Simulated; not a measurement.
Something may be wrong with this calculation of InTe.

The input input.yaml:

```yaml
crystal:
  lattice:
    - [0.0, 2.156, 2.156]
    - [2.156, 0.0, 2.156]
    - [2.156, 2.156, 0.0]
  atoms:
    - { symbol: Te, position: [0.5, 0.5, 0.5] }
    - { symbol: In, position: [0.0, 0.0, 0.0] }
hamiltonian:
  xc: rpbe
  pseudopotentials: { kind: paw_fr }
magnetization:
  noncollinear: true
  spin_orbit: true
kpoints:
  mp_grid: { grid: [8, 8, 8] }
scf:
  occupations: { method: methfessel_paxton, width: 0.1 }
  max_iter: 80
output:
  forces: true
  stress: true
  eigenvalues: true
  efg: {}
```

Potentials or basis: built-in PAW.

Run with:

```bash
$ dft run input.yaml --threads 1 --pin off --max-ram 2560MiB --backend cpu --events-out ev --progress --plain --runs-dir out
```

Output:

```text
Warning: RAYON_NUM_THREADS=1 ignored (pool sized by the plan → 1); use --threads N
Engine: dft, x86_64-unknown-linux-gnu
Pseudopotentials: kind: paw_fr
Pseudopotential: Te, paw_fr, valence charge 16, recommended cutoff 420 eV (normal), Te.paw#standard-fr
Pseudopotential: In, paw_fr, valence charge 13, recommended cutoff 420 eV (normal), In.paw#standard-fr
Functional definition: RPBE
  parameter kappa = 0.804
  parameter beta = 0.06672455060314922
  exchange = rpbe_x(kappa = kappa, mu = beta*pi^2/3)
  correlation = pbe_c(beta = beta)
non-collinear run that drives no moment, with spin-orbit: no starting moment large enough to seed its density (crystal.atoms[].spin), no starting occupations that ask for one, no magnetisation constraint and no magnetic field, so the semilocal B_xc is pinned to zero
Crystal: 2 atoms, lattice volume = 20.044 Å³
Basis set: ecut = 420 eV, 387 PW (Γ), exchange–correlation on 48×48×48 points (8 copies of the dense FFT grid, shifted against one another)
Bands: 38, of which v1, the nominal top of the filled ones, is band 29 counted from 1 (28 counted from 0)
Symmetry: 48 space group operations + 48 with time reversal
Magnetic group: BNS 225.117 (UNI 1619), of the structure as read, at distance tolerance 2.7e-5 Å
k-points: 29 of 512
[... 31 lines left out ...]
Fermi energy:    38.292501 eV
--- Per-component energies (eV) ---
  E_band       = 382.415749
  E_kinetic    = 498.535312
  E_local      = -569.427006  (includes V_loc(G=0)·N_el)
  E_nonlocal   = 70.491515
  E_hartree    = 651.973813
  E_xc         = -368.867387
  E_vxc        = -241.127171  (∫ρ·V_xc dr)
  E_paw        = -8840.565749  (= ΣΔE_a)
  E_vpaw       = -679.998438  (= ΣTr[D̂ρ^β])
  E_aug_tail   = -0.000181  (compensation charges beyond the density's cutoff)
  E_ewald      = -4010.487041
  E_core_change = 0.028470  (= ΣΔE_core)
  E_smearing   = -0.000719  (= −TS)
  E_closure    = -0.000000  (closes the sum)
  Σ components = -12568.318975   (vs F -12568.318975, Δ=0.00e0)
--- Forces (eV/Å), atoms counted from 1 ---
  atom   1  Te     0.00000000    -0.00000000     0.00000000
  atom   2  In    -0.00000000    -0.00000000    -0.00000000
  max |Σ_I F_I| component: 3.44e-29 eV/Å
--- Stress (GPa, compression-positive) ---
      683.210601       0.000000      -0.000000
        0.000000     683.210601      -0.000000
        0.000000       0.000000     683.210601
  P = ⅓ Tr σ = 683.2106 GPa (6832.106 kbar)
--- PAW observables at the nuclei: V_zz in 10²¹ V/m², potentials from the cell's mean, atoms counted from 1 ---
  atom   1  Te V_zz =    -0.000000   η = 0.0000   by run symmetry: forbidden
            electrostatic potential = -8688.645396 V   contact ρ = none
  atom   2  In V_zz =    -0.000000   η = 0.0000   by run symmetry: forbidden
            electrostatic potential = -7976.041054 V   contact ρ = none
[... 6 lines left out ...]
```

**Question.** What happened, and what is wrong with the input?

**Answer.** The calculation finished and met its thresholds. The input holds a flaw that was put in on purpose: a lattice far too small (crystal.lattice = [[0.0, 2.156, 2.156], [2.156, 0.0, 2.156], [2.156, 2.156, 0.0]]). The program doesn't stop on it, so the numbers can't be trusted though the run ends normally.

Run time: a run of the calculation behind this (2 atoms in its input) took 5.8 s on one thread of Intel Xeon Platinum 8488C (Sapphire Rapids), with a peak memory of 0.63 GiB. The host was shared with other jobs. The program was a development build.
